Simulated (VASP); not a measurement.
## MnN in VASP: the effect of Hubbard term

Crystal: MnN.

```
CELL_PARAMETERS angstrom
0.00000 2.11547 2.11547
2.11547 0.00000 2.11547
2.11547 2.11547 0.00000
ATOMIC_POSITIONS crystal
Mn 0.00000 0.00000 0.00000
N 0.75000 0.75000 0.75000
```

Measurements of this composition are mostly on another form, of space group No. 139.

Alike in all runs:

- Program: VASP 6.6.1
- Task: single point
- Functional: PBE
- Potentials or basis: VASP PAW PBE potentials, release 64 (Mn_pv, N)
- Cutoff: 520 eV
- k mesh: 8 × 8 × 8
- Occupations: fermi-dirac, width 0.05 eV
- Spin: collinear spin, ferromagnetic start
- Starting moments: [4.0, 0.0] μB
- Further INCAR settings: ALGO = Fast; EDIFF = 1e-06

```csv
Hubbard term,pressure (GPa),moment (μB)
none,10.5,0.93
Mn d U = 2 eV,34.9,2.59
Mn d U = 3 eV,45.9,2.99
Mn d U = 4 eV,55.2,3.25
Mn d U = 5 eV,65.9,3.53
Mn d U = 6 eV,?,?
Mn d U = 8 eV,89.9,4.00
```

Q: What does the run with Hubbard term Mn d U = 6 eV give?

A: Pressure 77.7 GPa; moment 3.82 μB.

Worked out: A parabola through the other rows of the pressure, of slope 8.49 GPa per eV there, gives 74.4 GPa, against the run's 77.7. A parabola through the other rows of the moment, of slope 0.152 μB per eV there, gives 3.86 μB, against the run's 3.82.

Caveats: a cell with one magnetic atom can't hold antiferromagnetic order, which such compounds often take; the pressure on the cell as given is tens of GPa (some runs); the moment fell far below its start of 4 μB, so a state of higher moment may lie lower in energy (some runs).

Wall time of the runs with 2 atoms in the input: PBE+U single point (5 runs), 13 to 14 s each; PBE single point, 14 s. They ran on one MPI rank of Intel Xeon Platinum 8488C (Sapphire Rapids). Launch command: `mpirun -np 1 vasp_std > vasp.out`. The times give a sense of scale, and aren't a controlled comparison. The hosts were shared with other jobs, which can slow a run.
